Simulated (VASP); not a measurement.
# HfS (P-6m2) in VASP: notebook

The runs below take HfS through single point, with PBEsol.

Everything below comes from runs of VASP 6.6.1. Logs are shortened: lines on timing, memory, paths and dates and some standing lists are left out, and cuts for length are marked.

## Step 1: The structure

It takes space group P-6m2 (No. 187, hexagonal). Conventional cell: a = 3.385 Å, b = 3.385 Å, c = 3.429 Å, α = 90.00°, β = 90.00°, γ = 120.00°. Around Hf (site symmetry -6m2) lie 6 S at 2.60 Å. Around S (site symmetry -6m2) lie 6 Hf at 2.60 Å.

The cell comes from a database or a generator and needn't be the stable form of this composition.

## Step 2: Single point, PBEsol

The input, INCAR:

```
SYSTEM = HfS
  PREC = Accurate
  ENCUT = 520
  EDIFF = 1E-7
  ISMEAR = 0
  SIGMA = 0.15
  LREAL = .False.
  LASPH = .True.
  NELM = 100
  ALGO = Fast
  ISIF = 2
  LWAVE = .False.
  LCHARG = .False.
  GGA = PS
  NBANDS = 15
```

The input, KPOINTS:

```
regular mesh
0
Gamma
  18 18 14
  0 0 0
```

The input, POSCAR:

```
HfS
1.0
    3.3851959966      0.0000000000      0.0000000000
   -1.6925979983      2.9316657298      0.0000000000
    0.0000000000      0.0000000000      3.4292359600
Hf S
1 1
Direct
    0.0000000000      0.0000000000      0.0000000000
    0.6666666667      0.3333333333      0.5000000000
```

Potentials or basis: VASP PAW PBE potentials, release 64 (Hf_pv, S).

Command:

```bash
$ cat potpaw_PBE.64/Hf_pv/POTCAR potpaw_PBE.64/S/POTCAR > POTCAR
$ mpirun -np 1 vasp_std > vasp.out
```

OUTCAR:

```text
SYSTEM = HfS
   PREC = Accurate
   ENCUT = 520
   EDIFF = 1E-7
   ISMEAR = 0
   LREAL = .False.
   LASPH = .True.
   NELM = 100
   ISIF = 2
   GGA = PS

 ion  position               nearest neighbor table
   1  0.000  0.000  0.000-   2 2.60   2 2.60   2 2.60   2 2.60   2 2.60   2 2.60
   2  0.667  0.333  0.500-   1 2.60   1 2.60   1 2.60   1 2.60   1 2.60   1 2.60

  LATTYP: Found a hexagonal cell.
 ALAT       =     3.3851959966
 C/A-ratio  =     1.0130095756

  Lattice vectors:

 A1 = (   3.3851959966,   0.0000000000,   0.0000000000)
 A2 = (  -1.6925979983,   2.9316657298,   0.0000000000)
 A3 = (   0.0000000000,   0.0000000000,   3.4292359600)

Analysis of symmetry for initial positions (statically):
=====================================================================
 Subroutine PRICEL returns:
 Original cell was already a primitive cell.

 Routine SETGRP: Setting up the symmetry group for a
 hexagonal supercell.

 Subroutine GETGRP returns: Found 12 space group operations
 (whereof 12 operations were pure point group operations)
 out of a pool of 24 trial point group operations.

The static configuration has the point symmetry D_3h.

Analysis of symmetry for dynamics (positions and initial velocities):
=====================================================================
 Subroutine PRICEL returns:
 Original cell was already a primitive cell.

 Routine SETGRP: Setting up the symmetry group for a
 hexagonal supercell.

 Subroutine GETGRP returns: Found 12 space group operations
 (whereof 12 operations were pure point group operations)
 out of a pool of 24 trial point group operations.

The dynamic configuration has the point symmetry D_3h.

 Subroutine INISYM returns: Found 12 space group operations
 (whereof 12 operations are pure point group operations),
 and found     1 'primitive' translations

----------------------------------------------------------------------------------------

                                     Primitive cell

  volume of cell :      34.0326

  direct lattice vectors                    reciprocal lattice vectors
     3.385195997  0.000000000  0.000000000     0.295403871  0.170551504  0.000000000
    -1.692597998  2.931665730  0.000000000     0.000000000  0.341103008  0.000000000
     0.000000000  0.000000000  3.429235960     0.000000000  0.000000000  0.291610146

  length of vectors
     3.385195997  3.385195997  3.429235960     0.341103008  0.341103008  0.291610146

  position of ions in fractional coordinates (direct lattice)
     0.000000000  0.000000000  0.000000000
     0.666666667  0.333333333  0.500000000

  ion indices of the primitive-cell ions
   primitive index   ion index
                 1           1
                 2           2

----------------------------------------------------------------------------------------

 KPOINTS: regular mesh

Automatic generation of k-mesh.
 Grid dimensions read from file:
 generate k-points for:   18   18   14

 Generating k-lattice:

  Cartesian coordinates                     Fractional coordinates (reciprocal lattice)
     0.016411326  0.009475084  0.000000000     0.055555556 -0.000000000  0.000000000
     0.000000000  0.018950167  0.000000000     0.000000000  0.055555556  0.000000000
     0.000000000  0.000000000  0.020829296     0.000000000  0.000000000  0.071428571

  Length of vectors
     0.018950167  0.018950167  0.020829296

  Shift w.r.t. Gamma in fractional coordinates (k-lattice)
     0.000000000  0.000000000  0.000000000

 Subroutine IBZKPT returns following result:
 ===========================================

 Found    296 irreducible k-points:

 Following reciprocal coordinates:
            Coordinates               Weight
  0.000000  0.000000  0.000000      1.000000
  0.055556  0.000000  0.000000      6.000000
  0.111111  0.000000  0.000000      6.000000
  0.166667  0.000000  0.000000      6.000000
  0.222222  0.000000  0.000000      6.000000
  0.277778  0.000000  0.000000      6.000000
[... 16 lines left out ...]
  0.333333  0.111111  0.000000     12.000000
  0.388889  0.111111  0.000000     12.000000
 [... further k-points ...]
   k-points           NKPTS =    296   k-points in BZ     NKDIM =    296   number of bands    NBANDS=     15
   number of dos      NEDOS =    301   number of ions     NIONS =      2
   total plane-waves  NPLWV =  21952
   dimension x,y,z NGX =    28 NGY =   28 NGZ =   28
   dimension x,y,z NGXF=    56 NGYF=   56 NGZF=   56
   ions per type =               1   1
   NGX,Y,Z   is equivalent  to a cutoff of  13.75, 13.75, 13.57 a.u.
   NGXF,Y,Z  is equivalent  to a cutoff of  27.50, 27.50, 27.15 a.u.
 SYSTEM =  HfS
   PREC   = accura    normal or accurate (medium, high low for compatibility)
   ISTART =      0    job   : 0-new  1-cont  2-samecut
   ICHARG =      2    charge: 1-file 2-atom 10-const
   ISPIN  =      1    spin polarized calculation?
   LNONCOLLINEAR =      F non collinear calculations
   LSORBIT =      F    spin-orbit coupling
   LASPH  =      T    aspherical Exc in radial PAW
   ENCUT  =  520.0 eV  38.22 Ry    6.18 a.u.   6.29  6.29  6.38*2*pi/ulx,y,z
   NELM   =    100;   NELMIN=  2; NELMDL= -5     # of ELM steps
   EDIFF  = 0.1E-06   stopping-criterion for ELM
   LREAL  =      F    real-space projection
   EDIFFG = 0.1E-05   stopping-criterion for IOM
   NSW    =      0    number of steps for IOM
   IBRION =     -1    ionic relax: 0-MD 1-quasi-New 2-CG
   NFREE  =      0    steps in history (QN), initial steepest desc. (CG)
   ISIF   =      2    stress and relaxation
   ISYM   =      2    0-nonsym 1-usesym 2-fastsym
   POTIM  = 0.5000    time-step for ionic-motion
   TEBEG  =    0.0;   TEEND  =   0.0 temperature during run
   PSTRESS=    0.0 pullay stress
   NELECT =      16.0000    total number of electrons
   NUPDOWN=      -1.0000    fix difference up-down
   EMIN   =  10.00;   EMAX   =-10.00  energy-range for DOS
   EFERMI =   0.00;   METHOD = LEGACY
   ISMEAR =     0;   SIGMA  =   0.15  broadening in eV -4-tet -1-fermi 0-gaus
   EFERMI_NEDOS =   21; number of points for ismear=-14 and -15
   IALGO  =     68    algorithm
   IMIX   =      4    mixing-type and parameters
     AMIX     =   0.40;   BMIX     =  1.00
     AMIX_MAG =   1.60;   BMIX_MAG =  1.00
  volume/ion in A,a.u.               =      17.02       114.83
  Fermi-wavevector in a.u.,A,eV,Ry     =   1.272964  2.405554 22.047405  1.620439
  Thomas-Fermi vector in A             =   2.405814
   LORBIT       =      0    0 simple, 1 ext, 2 COOP (PROOUT), +10 PAW based schemes
   GGA     = PS    functional components
   LHFCALC =     F    Hartree Fock is set to
   AEXX    =    0.0000 exact exchange contribution
   IVDW    =     0    specifies the selected vdW correction
   LEPSILON=     F    determine dielectric tensor
   LRPA    =     F    only Hartree local field effects (RPA)
 non-spin polarized calculation
 RMM-DIIS sequential band-by-band and
 Gauss-broadening in eV      SIGMA  =   0.15
  energy-cutoff  :      520.00
  volume of cell :       34.03
 maximum number of plane-waves:       936
 NGX is ok and might be reduce to    28
   NGX = 13   NGY = 13   NGZ = 13

 number of electron      16.0000003 magnetization

 Free energy of the ion-electron system (eV)
  ---------------------------------------------------
  ext. energy  EPLUGINS =         0.00000000
  ---------------------------------------------------
  free energy    TOTEN  =       -18.20012347 eV

  energy without entropy =      -18.19855196  energy(sigma->0) =      -18.19933772

 E-fermi :   7.9285     XC(G=0): -11.7726

 val. band max:        7.9039761900   @ k =   0.3333   0.3333   0.0000
 cond. band min:       7.9331818252   @ k =   0.0000   0.0000   0.3571
 fundamental gap:      0.0292056353
 Fermi energy:         7.9284949055

 k-point     1 :       0.0000    0.0000    0.0000
  band No.  band energies     occupation
      1     -23.4179      2.00000
      2     -23.1511      2.00000
      3     -23.1511      2.00000
      4      -8.3897      2.00000
      5       3.9016      2.00000
      6       3.9016      2.00000
      7       4.1049      2.00000
      8       4.7717      2.00000
      9       9.4332      0.00000
     10      10.4672      0.00000
     11      10.4672      0.00000
     12      10.8698      0.00000
     13      10.8698      0.00000
     14      15.5255      0.00000
     15      16.1366      0.00000

 k-point     2 :       0.0556    0.0000    0.0000
  band No.  band energies     occupation
      1     -23.4162      2.00000
      2     -23.1633      2.00000
      3     -23.1537      2.00000
      4      -8.3462      2.00000
      5       3.6892      2.00000
      6       3.9152      2.00000
      7       4.0555      2.00000
      8       4.8524      2.00000
      9       9.6446      0.00000
     10      10.4291      0.00000
     11      10.5359      0.00000
     12      10.6991      0.00000
     13      10.8672      0.00000
     14      15.3871      0.00000
     15      16.2805      0.00000

 k-point     3 :       0.1111    0.0000    0.0000
  band No.  band energies     occupation
      1     -23.4114      2.00000
      2     -23.1983      2.00000
      3     -23.1614      2.00000
      4      -8.2189      2.00000
      5       3.1737      2.00000
      6       3.9190      2.00000
      7       3.9525      2.00000
      8       5.0484      2.00000
      9       9.9209      0.00000
     10      10.3225      0.00000
     11      10.5561      0.00000
     12      10.7211      0.00000
     13      10.8739      0.00000
     14      15.2558      0.00000
     15      16.6482      0.00000
[... 343 lines left out ...]
 k-point    23 :       0.3333    0.1111    0.0000
  band No.  band energies     occupation
      1     -23.4873      2.00000
      2     -23.3663      2.00000
      3     -23.2544      2.00000
      4      -6.8271      2.00000
      5       0.2272      2.00000
      6       2.9608      2.00000
      7       3.4861      2.00000
      8       6.1926      2.00000
      9       9.0015      0.00000
     10       9.5230      0.00000
     11      12.0766      0.00000
     12      12.2603      0.00000
     13      12.7658      0.00000
     14      16.0728      0.00000
     15      18.2717      0.00000

 k-point    24 :       0.3889    0.1111    0.0000
  band No.  band energies     occupation
      1     -23.5153      2.00000
      2     -23.3617      2.00000
      3     -23.2641      2.00000
      4      -6.6497      2.00000
      5      -0.0399      2.00000
      6       2.8833      2.00000
      7       3.3988      2.00000
      8       6.1659      2.00000
      9       8.8811      0.00000
     10      10.1498      0.00000
     11      11.7319      0.00000
     12      12.3269      0.00000
     13      13.2663      0.00000
     14      15.3341      0.00000
     15      18.5454      0.00000

 [... further k-points ...]
[... 5 lines left out ...]
  --------------------------------------------------------------------------------------
  -------------------------------------------------------------------------------------
  Total       -0.8392717     -0.8392717     -0.8849920     -0.0000000      0.0000000      0.0000000
  in kB      -39.5109551    -39.5109551    -41.6633583     -0.0000000      0.0000000      0.0000000
  external PRESSURE =     -40.2284228 kB  Pullay stress =       0.0000000 kB

 VOLUME and BASIS-vectors are now :
 -----------------------------------------------------------------------------
  energy-cutoff  :      520.00
  volume of cell :       34.03
      direct lattice vectors                 reciprocal lattice vectors
     3.385195997  0.000000000  0.000000000     0.295403871  0.170551504  0.000000000
    -1.692597998  2.931665730  0.000000000     0.000000000  0.341103008  0.000000000
     0.000000000  0.000000000  3.429235960     0.000000000  0.000000000  0.291610146

 POSITION                                       TOTAL-FORCE (eV/Angst)
 -----------------------------------------------------------------------------------
      0.00000      0.00000      0.00000         0.000000      0.000000      0.000000
      1.69260      0.97722      1.71462        -0.000000      0.000000      0.000000
 -----------------------------------------------------------------------------------
    total drift:                               -0.000000      0.000000      0.000000

  FREE ENERGIE OF THE ION-ELECTRON SYSTEM (eV)
  ---------------------------------------------------
  free  energy   TOTEN  =       -18.2001234670 eV

  energy  without entropy=      -18.1985519640  energy(sigma->0) =      -18.19933772
```

Wall time 2 min (1 thread of AMD EPYC 9R14 (Zen 4), shared host); peak memory 0.24 GiB.

What came out:

```yaml
Free_energy: -18.2001 eV
Pressure: -4.0 GPa
Band_gap_on_the_k_mesh: none (metal or under the smearing width)
```

Stress tensor (GPa, compression positive):
```
-3.95  0.00  0.00
 0.00 -3.95  0.00
 0.00  0.00 -4.17
```

Levels at points of the mesh, in eV from the Fermi level:
```
           k point  band 4  band 5  band 6  band 7  band 8  band 9  band 10  band 11  band 12  band 13
(0.00, 0.00, 0.00)  -16.32   -4.03   -4.03   -3.82   -3.16    1.50     2.54     2.54     2.94     2.94
(0.50, 0.00, 0.00)  -14.57   -8.18   -5.08   -3.75   -2.58    1.50     3.44     3.54     4.18     4.20
(0.00, 0.00, 0.50)  -14.71   -8.88   -3.59   -3.59   -0.03   -0.03     2.00     2.00     2.21     4.92
(0.50, 0.00, 0.50)  -14.49   -6.92   -6.64   -5.19   -1.14    2.62     3.88     4.04     5.22     6.10
```

Caveat: the PAW data sets were made with another functional, which shifts forces and pressure a little. The run has no spin-orbit coupling, so splittings on Hf are missing.

## Step 3: Single point, PBEsol

The input, INCAR:

```
SYSTEM = HfS
PREC     = Accurate       ! precision mode
ENCUT    = 520            ! plane-wave cutoff, eV
EDIFF    = 1E-6           ! SCF threshold, eV
ISMEAR   = 0              ! smearing method
SIGMA    = 0.15           ! smearing width, eV
LREAL    = .False.        ! projectors in reciprocal space
LASPH    = .True.         ! aspherical terms in the spheres
NELM     = 100            ! most SCF steps
ALGO     = Fast           ! electronic algorithm
ISIF     = 2              ! what is computed and relaxed
LWAVE    = .False.        ! write WAVECAR
LCHARG   = .False.        ! write CHGCAR
GGA      = PS             ! functional
NBANDS   = 15             ! bands
```

The input, KPOINTS:

```
Automatic mesh
0
Gamma
  18 18 16
  0 0 0
```

POSCAR is that of step 2.

Potentials or basis: VASP PAW PBE potentials, release 64 (Hf_pv, S).

Command:

```bash
$ cat potpaw_PBE.64/Hf_pv/POTCAR potpaw_PBE.64/S/POTCAR > POTCAR
$ mpirun -np 1 vasp_std > vasp.out
```

Wall time 1.9 min (1 thread of AMD EPYC 9R14 (Zen 4), shared host); peak memory 0.26 GiB.

The run converged. Its results:

```yaml
Free_energy: -18.2002 eV
Pressure: -4.0 GPa
Band_gap_on_the_k_mesh: none (metal or under the smearing width)
```

Stress tensor (GPa, compression positive):
```
-3.96  0.00  0.00
 0.00 -3.96  0.00
 0.00  0.00 -4.16
```

Levels at points of the mesh, in eV from the Fermi level:
| k point | band 5 | band 6 | band 7 | band 8 | band 9 | band 10 | band 11 | band 12 |
| --- | --- | --- | --- | --- | --- | --- | --- | --- |
| (0.00, 0.00, 0.00) | -4.02 | -4.02 | -3.82 | -3.15 | 1.51 | 2.54 | 2.54 | 2.95 |
| (0.50, 0.00, 0.00) | -8.18 | -5.08 | -3.74 | -2.58 | 1.50 | 3.45 | 3.55 | 4.19 |
| (0.00, 0.00, 0.50) | -8.88 | -3.59 | -3.59 | -0.02 | -0.02 | 2.01 | 2.01 | 2.21 |
| (0.50, 0.00, 0.50) | -6.92 | -6.63 | -5.18 | -1.13 | 2.63 | 3.89 | 4.04 | 5.22 |

Caveat: the PAW data sets were made with another functional, which shifts forces and pressure a little. The run has no spin-orbit coupling, so splittings on Hf are missing.
